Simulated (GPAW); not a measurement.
Crystal: ZrN.

```
Zr N
1.0
     0.00000    2.30000    2.30000
     2.30000    0.00000    2.30000
     2.30000    2.30000    0.00000
Zr N
1 1
Direct
  0.50000 0.50000 0.50000
  0.00000 0.00000 0.00000
```

| Item | Value |
| --- | --- |
| Program | GPAW 26.7.0 |
| Task | relaxation of cell and atoms |
| Functional | RPBE |
| Dispersion | D4 |
| Potentials or basis | the program's PAW data sets (release 1.2.1) made for this functional |
| Cutoff | 800 eV |
| Basis | pw |
| k mesh | 10 × 10 × 10 |
| Occupations | fermi-dirac, width 0.05 eV |
| Spin | no spin polarisation |

At the start: pressure -7.8 GPa; volume 12.17 Å³/atom.

Task: Where does the relaxation end?

Result: Over 3 steps the energy falls by 8.6 meV/atom and the volume is 11.76 Å³/atom (-3.3 %); space group Fm-3m (No. 225, to 0.05 Å).

Step by step:
| step | energy change (eV) | largest force (eV/Å) | pressure (GPa) | volume (Å³) |
| --- | --- | --- | --- | --- |
| 1 | 0.0000 | 0.0000 | -7.83 | 24.33 |
| 2 | -0.0114 | 0.0000 | -4.96 | 24.03 |
| 3 | -0.0172 | 0.0000 | 0.20 | 23.52 |

Final structure:
```xyz
2
Lattice="0.0000 2.2740 2.2740 2.2740 0.0000 2.2740 2.2740 2.2740 0.0000" Properties=species:S:1:pos:R:3 pbc="T T T"
Zr    2.2740    2.2740    2.2740
N     0.0000    0.0000    0.0000
```

Caveat: the real-space grid changes only in steps as the cell moves; pairwise dispersion overbinds metals, which lowers pressure and volume.

Cost: the RPBE+D4 cell relaxation behind this (2 atoms in its input) took 2.1 min of wall time on one thread of Arm Neoverse V2. The host was shared with other jobs, which can slow a run.
